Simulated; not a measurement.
Calculated electric field gradients for KLu3F10

The cell is a computed structure from the Materials Project (it need not be an observed phase).

Space group Fm-3m (No. 225); a = 11.2098 Å.

```
site  Wyckoff  site symmetry       x       y       z
   K       8c           -43m  0.2500  0.2500  0.2500
  Lu      24e           4m.m  0.2404  0.5000  0.5000
  F9      48i           m.m2  0.5000  0.6655  0.6655
 F21      32f            .3m  0.1119  0.1119  0.1119
```

One atom of each set is listed; the run and its k-mesh use a cell of 28 atoms with edges of 7.93, 7.93, 7.93 Å.

Computed with an electronic-structure code: DFT, PBE, plane waves and PAW, scalar-relativistic, 420 eV cutoff, Γ-centred 4×4×4 k-points, Fermi–Dirac smearing 0.02 eV.

V_zz is the principal component of the electric field gradient with the largest magnitude, η = (V_xx − V_yy)/V_zz and C_Q = eQV_zz/h.

39K: I = 3/2, Q = 60.30 mb; ¹⁷⁵Lu: I = 7/2, Q = 3490 mb. Quadrupole moments are those of Pyykkö's year-2017 table.

| site | atoms | first shell | V_zz (10²¹ V/m²) | η | C_Q (MHz) |
| --- | --- | --- | --- | --- | --- |
| K | 2 | 16 F at 2.68–3.11 Å | 0.00 | – | 0 |
| Lu | 6 | 8 F at 2.13–2.29 Å | 9.28 | 0.00 | 783 |
| F9 | 12 | 2 Lu at 2.13 Å, angle 149°; also 2 K at 3.11 Å | 5.87 | 0.31 | – |
| F21 | 8 | 3 Lu at 2.29 Å, 1 K at 2.68 Å | -2.60 | 0.00 | – |

An axis of threefold or higher order runs through Lu and F21, so V_zz lies along it and η is zero. K sits on a cubic site, where every gradient vanishes. At F9 V_zz runs parallel to the line that joins its two neighbours (within 1°).

F has no stable isotope with a ground-state quadrupole moment in the table, so no C_Q is given.

At this cell the PBE pressure is 9 GPa, so with PBE the cell would grow if it were relaxed. The entry's cell may itself be off. The largest force is 0.3 eV/Å, so the atoms aren't at the calculated equilibrium and relaxing them would move these values. Without spin–orbit coupling the gradients at and beside Lu can be off by some per cent, at some sites by more.

The run took 73 s of wall time (73 s of CPU time) and 0.94 GiB at its peak, on 1 thread of Arm Neoverse V1 (aarch64; 8 cores open to the job, memory cap 2.5 GiB, no GPU), a shared host with a load of 0.6 a core.
